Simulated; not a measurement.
**Si12HO24: course of a relaxation**

Level of theory: DFT PBE, scalar-relativistic, plane waves, PAW. (420 eV cutoff, 2×2×2 k-mesh, shifted by half a step, Gaussian smearing of 0.01 eV, no spin polarisation)

What was changed: H interstitial, charge -1, atoms relaxed at the host's cell.

In a supercell of 37 atoms the defect feels its periodic images.

Spin polarisation was left out.

Command:

```bash
dft run input.yaml --threads 4 --pin off --max-ram 10240MiB --backend cpu --events-out ev --progress --plain --runs-dir out
```

Input:

```yaml
crystal:
  lattice:
    - [2.5100214671, 4.3474847092, -5.5094745679]
    - [2.5100214671, 4.3474847092, 5.5094745679]
    - [7.5300644014, -4.3474847091, 0.0]
  atoms:
    - { symbol: Si, position: [0.7714050958, 0.7593516471, 1.0035409426] }
    - { symbol: Si, position: [0.023083079, 0.00576858, 0.4986345937] }
    - { symbol: Si, position: [0.2683406846, 0.262560581, 0.9998209865] }
    - { symbol: Si, position: [0.5147849579, 0.5139403373, 0.5046504597] }
    - { symbol: Si, position: [0.0486055338, 0.6992366951, 0.261863545] }
    - { symbol: Si, position: [0.2979005168, 0.9545145654, 0.7600533586] }
    - { symbol: Si, position: [0.5405043374, 0.2051315771, 0.2640994778] }
    - { symbol: Si, position: [0.7895092929, 0.4507103771, 0.7670063117] }
    - { symbol: Si, position: [0.9596272429, 0.2804646064, 0.2362494598] }
    - { symbol: Si, position: [0.2083667953, 0.539818279, 0.7415759914] }
    - { symbol: Si, position: [0.463323493, 0.7887221694, 0.2431602865] }
    - { symbol: Si, position: [0.7143285111, 0.0316102261, 0.7393840798] }
    - { symbol: O, position: [0.7725199422, 0.559546867, 0.9279457958] }
    - { symbol: O, position: [0.0307884728, 0.8067718481, 0.4231062828] }
    - { symbol: O, position: [0.2838438624, 0.0688907858, 0.9175547008] }
    - { symbol: O, position: [0.5219400253, 0.318586108, 0.4221591212] }
    - { symbol: O, position: [0.2994822506, 0.4244343542, 0.8746464148] }
    - { symbol: O, position: [0.5517184034, 0.6746382274, 0.3788935998] }
    - { symbol: O, position: [0.8030051736, 0.9153043826, 0.8731743775] }
    - { symbol: O, position: [0.0518569994, 0.1586500626, 0.3649095692] }
    - { symbol: O, position: [0.9997782067, 0.4639448559, 0.7142565817] }
    - { symbol: O, position: [0.2579160417, 0.7069968113, 0.2080641369] }
    - { symbol: O, position: [0.5068910731, 0.9542831953, 0.7060278113] }
    - { symbol: O, position: [0.7495012436, 0.2087298831, 0.2082451596] }
    - { symbol: O, position: [0.0684302233, 0.2635935684, 0.0752798751] }
    - { symbol: O, position: [0.3159111165, 0.5218424608, 0.5803772434] }
    - { symbol: O, position: [0.5775626633, 0.7747390231, 0.0855695135] }
    - { symbol: O, position: [0.8279177817, 0.0130011962, 0.5813915177] }
    - { symbol: O, position: [0.972790062, 0.4906484286, 0.2892257202] }
    - { symbol: O, position: [0.2160203612, 0.7491687959, 0.7952414921] }
    - { symbol: O, position: [0.4632757248, 0.9976696531, 0.2973902873] }
    - { symbol: O, position: [0.7177148533, 0.2406220654, 0.7951290247] }
    - { symbol: O, position: [0.9330227212, 0.7903652803, 0.1289657608] }
    - { symbol: O, position: [0.1840182935, 0.0428716316, 0.6241590354] }
    - { symbol: O, position: [0.4240359232, 0.2938100804, 0.1304216039] }
    - { symbol: O, position: [0.6678344134, 0.542892694, 0.6382213206] }
    - { symbol: H, position: [-0.1621387055, 0.3282514334, 0.5021045608] }
  host:
    lattice:
      - [5.0200429343, 0.0, 0.0]
      - [-2.5100214672, 4.3474847091, 0.0]
      - [0.0, 0.0, 5.5094745679]
    atoms:
      - { symbol: Si, position: [0.5234748559, 0.5234748559, 0.0] }
      - { symbol: Si, position: [0.0, 0.4765251441, 0.6666666667] }
      - { symbol: Si, position: [0.4765251441, 0.0, 0.3333333333] }
      - { symbol: O, position: [0.2557642103, 0.4144596229, 0.7945742508] }
      - { symbol: O, position: [0.5855403771, 0.8413045874, 0.1279075841] }
      - { symbol: O, position: [0.1586954126, 0.7442357897, 0.4612409175] }
      - { symbol: O, position: [0.4144596229, 0.2557642103, 0.2054257492] }
      - { symbol: O, position: [0.7442357897, 0.1586954126, 0.5387590825] }
      - { symbol: O, position: [0.8413045874, 0.5855403771, 0.8720924159] }
total_charge: -1
basis:
  ecutwfc: 420
  xc_grid: 2
kpoints:
  mp_grid: { grid: [2, 2, 2], shift: [0.5, 0.5, 0.5] }
hamiltonian:
  xc: pbe
scf:
  occupations: { method: gaussian, width: 0.01 }
output:
  forces: true
  stress: false
  eigenvalues: true
  charged_corrections:
    defect_position: [0.13541667, 0.30208333, 0.5625]
    epsilon: [[4.5605, 0.0, 0.0], [0.0, 4.5605, 0.0], [0.0, 0.0, 4.7897]]
  write_density: true
  write_potential: true
  elf: true
  volumetric_format: npy
relax:
  adjacent_minimum: "off"
  f_tol: 0.025
  max_steps: 45
```

F is the free energy.

Steps:

```tsv
step	F − F(1) (eV)	largest force component (eV/Å)
1	0.0000	2.171
2	-0.2704	1.878
3	-0.7549	0.664
4	-0.9313	0.215
5	-0.9530	0.185
6	-0.9657	0.120
7	-0.9814	0.117
8	-1.0000	0.250
9	-1.0928	1.042
10	-1.3213	1.239
11	-1.6065	1.085
12	-1.7126	1.565
13	-1.9400	0.327
14	-1.9438	0.231
15	-1.9673	0.095
16	-1.9860	0.102
17	-1.9956	0.341
18	-2.0437	0.161
19	-2.0730	0.349
20	-2.0849	0.377
21	-2.0938	0.031
22	-2.0938	0.032
23	-2.0941	0.016
```

Relaxed structure:

```
CELL_PARAMETERS angstrom
2.51002 4.34748 -5.50947
2.51002 4.34748 5.50947
7.53006 -4.34748 0.00000
ATOMIC_POSITIONS crystal
Si 0.76548 0.75174 0.00609
Si 0.01022 0.98898 0.49767
Si 0.24216 0.24394 0.01312
Si 0.50608 0.50993 0.50686
Si 0.06835 0.71616 0.25906
Si 0.28538 0.94079 0.76273
Si 0.56096 0.22529 0.25734
Si 0.78298 0.44461 0.76201
Si 0.96106 0.30591 0.26904
Si 0.19900 0.52436 0.75289
Si 0.47806 0.81279 0.24930
Si 0.70324 0.02601 0.74407
O 0.76712 0.56047 0.91799
O 0.00410 0.78349 0.42840
O 0.26327 0.06012 0.91400
O 0.51182 0.31953 0.41986
O 0.28028 0.41348 0.89204
O 0.52253 0.67595 0.38617
O 0.79049 0.91837 0.88431
O 0.04444 0.12707 0.35768
O 0.99348 0.44562 0.71472
O 0.26522 0.81917 0.21827
O 0.49712 0.94040 0.71389
O 0.75391 0.29309 0.18563
O 0.04955 0.23616 0.09231
O 0.31535 0.50634 0.59719
O 0.57039 0.75216 0.09010
O 0.82171 0.00523 0.59042
O 0.09134 0.50517 0.25456
O 0.20389 0.73557 0.80185
O 0.56052 0.01183 0.29974
O 0.69894 0.23778 0.78898
O 0.92614 0.77601 0.13051
O 0.17777 0.01942 0.61928
O 0.40935 0.26478 0.13299
O 0.67045 0.54084 0.62998
H 0.88325 0.36350 0.42145
```

The run converged. It took 2.2 min on 4 threads of Intel(R) Xeon(R) 6975P-C (Granite Rapids), on a shared host, peak memory 1.4 GiB.